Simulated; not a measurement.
A plane-wave DFT run (scalar-relativistic PAW potentials unless the input names others): input and command.

```yaml
crystal:
  lattice:
    - [0.0, 1.81240267, 1.81240267]
    - [1.81240267, 0.0, 1.81240267]
    - [1.81240267, 1.81240267, 0.0]
  atoms:
    - { symbol: Ga, position: [0.0, 0.0, 0.0] }
    - { symbol: "N", position: [0.75, 0.75, 0.75] }
basis:
  ecutwfc: 420
kpoints:
  mp_grid: { grid: [10, 10, 10] }
hamiltonian:
  xc: pbe
scf:
  occupations: { method: gaussian, width: 0.02 }
  max_iter: 80
output:
  forces: true
  eigenvalues: true
  stress: true
```

```bash
dft run input.yaml --threads 1 --pin off --max-ram 2560MiB --backend cpu --events-out ev --progress --plain --runs-dir out
```

Abridged log:
```
Basis set: ecut = 420 eV, 259 PW (Γ), exchange–correlation on 36×36×36 points (8 copies of the dense FFT grid, shifted against one another)
Bands: 13, of which v1, the nominal top of the filled ones, is band 9 counted from 1 (8 counted from 0)
Symmetry: 24 space group operations
k-points: 47 of 1000 (time reversal used)
SCF iter   1: F=—  HF=-4157.950410 eV  |F-HF|=—  |Δ(HF+E_count)|=         —  Δρ=2.42e-2  dr2=5.22e-2  ethr=1.77e-3  ⟨swp⟩=5.4  Hψ=3672  notcnv=0
SCF iter   2: F=—  HF=-4157.932902 eV  |F-HF|=—  |Δ(HF+E_count)|=   1.75e-2  Δρ=6.45e-3  dr2=1.77e-3  ethr=2.90e-4  ⟨swp⟩=3.0  Hψ=1448  notcnv=0
SCF iter   3: F=—  HF=-4157.931653 eV  |F-HF|=—  |Δ(HF+E_count)|=   1.25e-3  Δρ=3.27e-3  dr2=5.94e-4  ethr=9.85e-6  ⟨swp⟩=2.2  Hψ=1234  notcnv=0
SCF iter   4: F=—  HF=-4157.931831 eV  |F-HF|=—  |Δ(HF+E_count)|=   1.78e-4  Δρ=1.33e-3  dr2=5.19e-5  ethr=3.30e-6  ⟨swp⟩=2.3  Hψ=1189  notcnv=0
SCF iter   5: F=—  HF=-4157.931856 eV  |F-HF|=—  |Δ(HF+E_count)|=   2.47e-5  Δρ=3.48e-4  dr2=3.83e-6  ethr=2.88e-7  ⟨swp⟩=2.1  Hψ=950  notcnv=0
SCF iter   6: F=—  HF=-4157.931863 eV  |F-HF|=—  |Δ(HF+E_count)|=   7.18e-6  Δρ=5.27e-5  dr2=9.23e-8  ethr=5.56e-10  ⟨swp⟩=4.6  Hψ=3515  notcnv=0
SCF iter   7: F=-4157.931863 eV  HF=-4157.931863 eV  |F-HF|=1.61e-9  |Δ(HF+E_count)|=   1.66e-7  Δρ=5.37e-6  dr2=9.43e-10  ethr=5.13e-10  ⟨swp⟩=5.4  Hψ=2904  notcnv=0
SCF 1 converged in 7 iterations: F = -4157.931863 eV  dr2 = 9.43e-10
SCF converged after 7 iterations
Free energy (F): -4157.931863 eV
Harris-Foulkes:  -4157.931863 eV  (|F-HF|=1.61e-9)
Internal energy: -4157.931863 eV  (E = F + TS)
E sigma→0 (E₀):  -4157.931863 eV
Fermi energy:    25.760706 eV
--- Forces (eV/Å), atoms counted from 1 ---
  atom   1  Ga     0.00000000     0.00000000     0.00000000
  atom   2  N      0.00000000     0.00000000     0.00000000
--- Stress (GPa, compression-positive) ---
      496.261638       0.000000       0.000000
        0.000000     496.261638       0.000000
        0.000000       0.000000     496.261638
  P = ⅓ Tr σ = 496.2616 GPa (4962.616 kbar)
```

Q: The run was meant for a cell not far from equilibrium. What is wrong with this input?

A: The fault is a lattice far too small (lattice vectors times 0.800). Setting it back cures it. The run converged all the same, with an energy at zero smearing 5.0 eV/atom above the reference's, pressure 496.26 GPa, largest force 0.000 eV/Å, gap on the mesh 3.36 eV, so convergence alone doesn't show that an input is right. A reference run of the cell with lattice vectors 0.0000 2.2655 2.2655; 2.2655 0.0000 2.2655; 2.2655 2.2655 0.0000 Å and the atoms in their places converged, and the end of its own relaxation has pressure 2.04 GPa, largest force 0.000 eV/Å, gap on the mesh 1.61 eV (its cell was held, or driven to that pressure on purpose).

Time: 1.2 s on 1 thread of Arm Neoverse V2, on a shared host, peak memory 0.25 GiB.